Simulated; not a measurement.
**MoPt3: single point with PBEsol**

MoPt3:

```
Pt Mo
1.0
     2.79287    0.00000    0.00000
     0.00000    4.56468    0.00000
     0.00000    0.00000    4.89781
Pt Mo
3 1
Direct
  0.00000 0.50000 0.84710
  0.50000 0.00000 0.65647
  0.50000 0.50000 0.33798
  0.00000 0.00000 0.15846
```

The cell comes from a database or a generator and needn't be the stable form of this composition.

```json
{"Program": "unnamed code", "Task": "single point", "Functional": "PBEsol", "Potentials or basis": "all-electron LAPW, scalar-relativistic", "Cutoff": "272 eV (chosen from the basis error)", "Basis error allowed": "0.001 eV/atom", "k mesh": "9 × 6 × 6", "Occupations": "fermi-dirac, width 0.05 eV", "Spin": "no spin polarisation"}
```

The pressure is -10.8 GPa and the largest force is 0.060 eV/Å. The band gap on the k mesh is none (metal or under the smearing width).

Forces on the atoms (eV/Å):
```
Pt   0.000  0.000  0.000
Pt   0.000  0.000 -0.007
Pt   0.000  0.000  0.060
Mo   0.000  0.000 -0.053
```

Stress tensor (GPa, compression positive):
```
-11.01   0.00   0.00
  0.00 -10.83   0.00
  0.00   0.00 -10.50
```

Levels at points of the mesh, in eV from the Fermi level:
```tsv
k point	band 75	band 76	band 77	band 78	band 79	band 80	band 81	band 82
(0.00, 0.00, 0.00)	-2.12	-1.81	-0.49	-0.27	-0.21	0.79	2.00	2.23
(0.00, 0.00, -0.50)	-2.09	-2.05	-1.83	-1.83	-0.71	-0.32	0.93	2.03
(0.00, -0.50, 0.00)	-1.05	-1.05	-0.98	-0.18	0.10	0.19	1.29	1.62
(0.00, -0.50, -0.50)	-2.29	-2.22	-1.20	-1.00	-0.41	-0.04	0.91	1.30
```

It took 100 s on 2 threads of Intel(R) Xeon(R) 6975P-C (Granite Rapids) (shared host), peak memory 1.2 GiB.

The run has no spin-orbit coupling, so splittings on Pt are missing.
